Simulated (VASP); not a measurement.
Wanted: the native input for a VASP 6.6.1 run.

* Task: single point
* Functional: PBE
* Potentials or basis: VASP PAW PBE potentials, release 64 (Eu, N)
* Cutoff: 520 eV
* k mesh: 6 × 6 × 6
* Occupations: gaussian, width 0.1 eV
* Spin: collinear spin, typed start
* Starting moments: [7.0, -1.0] μB
* Dipole correction: no
* Further INCAR settings: ALGO = Fast; EDIFF = 1e-06; NBANDS = 22

The structure of EuN lies in POSCAR:

```
EuN
1.0
    0.0000000000      2.5347027800      2.5347027800
    2.5347027800      0.0000000000      2.5347027800
    2.5347027800      2.5347027800      0.0000000000
Eu N
1 1
Direct
    0.0000000000      0.0000000000      0.0000000000
    0.5000000000      0.5000000000      0.5000000000
```

The cell comes from a database or a generator and needn't be the stable form of this composition.

The input as run:

INCAR

```
SYSTEM = EuN
PREC = Accurate
ENCUT = 520
EDIFF = 1E-6
ISMEAR = 0
SIGMA = 0.1
LREAL = .False.
LASPH = .True.
NELM = 150
ALGO = Fast
ISIF = 2
LWAVE = .False.
LCHARG = .False.
ISPIN = 2
MAGMOM = 7 -1
LORBIT = 11
LMAXMIX = 6
GGA = PE
NBANDS = 22
```

KPOINTS

```
Automatic mesh
0
Gamma
  6 6 6
  0 0 0
```

Potentials or basis: VASP PAW PBE potentials, release 64 (Eu, N).

Launch:

```bash
$ cat potpaw_PBE.64/Eu/POTCAR potpaw_PBE.64/N/POTCAR > POTCAR
$ mpirun -np 1 vasp_std > vasp.out
```

It gave:

```yaml
Pressure: -1.8 GPa
Band_gap_on_the_k_mesh: none (metal or under the smearing width)
Net_moment: 6.00 μB per cell
Site_moments: Eu +6.16; N -0.33 μB
Valence_electrons_inside_the_program's_atomic_spheres: Eu 14.65; N 3.60
```

Caveat: spin-orbit coupling is left out, which moves the levels of the heavy elements; a cell with one magnetic atom can't hold antiferromagnetic order, which such compounds often take; without U or exact exchange the f levels are misplaced, which can close gaps and shift moments and volumes.

Wall time 93 s on 1 thread of Intel(R) Xeon(R) Platinum 8488C (Sapphire Rapids), with other jobs on the host, peak memory 0.19 GiB.
